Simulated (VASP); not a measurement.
ZrGeSe:

```
Zr Ge Se
1.0
     3.68240    0.00000    0.00000
     0.00000    3.68240    0.00000
     0.00000    0.00000    8.27350
Zr Ge Se
2 2 2
Direct
  0.00000 0.50000 0.26296
  0.50000 0.00000 0.73704
  0.00000 0.00000 0.00000
  0.50000 0.50000 0.00000
  0.00000 0.50000 0.61998
  0.50000 0.00000 0.38002
```

Base run:

```yaml
Program: VASP 6.6.1
Functional: r2SCAN
Potentials_or_basis: VASP PAW PBE potentials, release 64 (Zr_sv, Ge_d, Se)
Cutoff: 520 eV
k_mesh: 10 × 10 × 6
Occupations: methfessel-paxton, width 0.1 eV
Spin: no spin polarisation
```

Its results: pressure 3.6 GPa.

**Question.** The run is repeated on the same cell with these changes: functional from r2SCAN to PBE. What comes out?

**Answer.** Pressure 4.7 GPa.

Caveats: the PAW data sets were made with another functional, which shifts forces and pressure a little (some runs).

Wall times with 6 atoms in the input: PBE band structure, 3.8 min; r2SCAN band structure, 14 min. They ran on 2 MPI ranks of Intel Xeon 6975P-C (Granite Rapids). This isn't a like-for-like benchmark. The hosts were shared with other jobs, which can slow a run.
